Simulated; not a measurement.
Method: DFT PBE, scalar-relativistic, plane waves, PAW. All cells share a 420 eV cutoff and Γ-centred k meshes spaced at most about 0.3 Å⁻¹ (about 0.25 or finer for metals, 2π included). No spin polarisation.

All energies are static (0 K, no zero-point motion).

Two forms of CuAu were relaxed alike.

A.

```cif
data_structure
_symmetry_space_group_name_H-M 'P4/mmm'
_symmetry_Int_Tables_number 123
_cell_length_a 2.8920
_cell_length_b 2.8920
_cell_length_c 3.5876
_cell_angle_alpha 90.000
_cell_angle_beta 90.000
_cell_angle_gamma 90.000
_cell_volume 30.01
loop_
_atom_site_label
_atom_site_type_symbol
_atom_site_symmetry_multiplicity
_atom_site_Wyckoff_symbol
_atom_site_fract_x
_atom_site_fract_y
_atom_site_fract_z
_atom_site_occupancy
Cu1 Cu 1 d 0.50000 0.50000 0.50000 1
Au1 Au 1 a 0.00000 0.00000 0.00000 1
```

B.

```cif
data_structure
_symmetry_space_group_name_H-M 'P2_13'
_symmetry_Int_Tables_number 198
_cell_length_a 4.9772
_cell_length_b 4.9772
_cell_length_c 4.9772
_cell_angle_alpha 90.000
_cell_angle_beta 90.000
_cell_angle_gamma 90.000
_cell_volume 123.30
loop_
_atom_site_label
_atom_site_type_symbol
_atom_site_symmetry_multiplicity
_atom_site_Wyckoff_symbol
_atom_site_fract_x
_atom_site_fract_y
_atom_site_fract_z
_atom_site_occupancy
Cu1 Cu 4 a 0.15375 0.15375 0.15375 1
Au1 Au 4 a 0.84576 0.84576 0.84576 1
```

Question: Which would you expect to be lower, and how large is the difference?

Answer: A is lower, by 63 meV/atom. A has the CuAu (L1_0) type, space group P4/mmm (No. 123), 15.0 Å³/atom and no gap on its mesh; B has the FeSi (B20) type, space group P2_13 (No. 198), 15.4 Å³/atom and no gap. Counting all near atoms (those within 1.25 times the shortest distance at each site; a plus sign parts nearer from farther groups), A has Cu 12, Au 12 and B has Cu 7+6, Au 7+6. Origin: A, reached from a cell as deposited in COD, among other starts; B, invented. Shaken at random and relaxed again, A came back. Checks on A: no imaginary mode at Γ (other wave vectors untested).

These runs have no spin–orbit coupling, which can matter for Au. Cells without such a test can be saddle points.
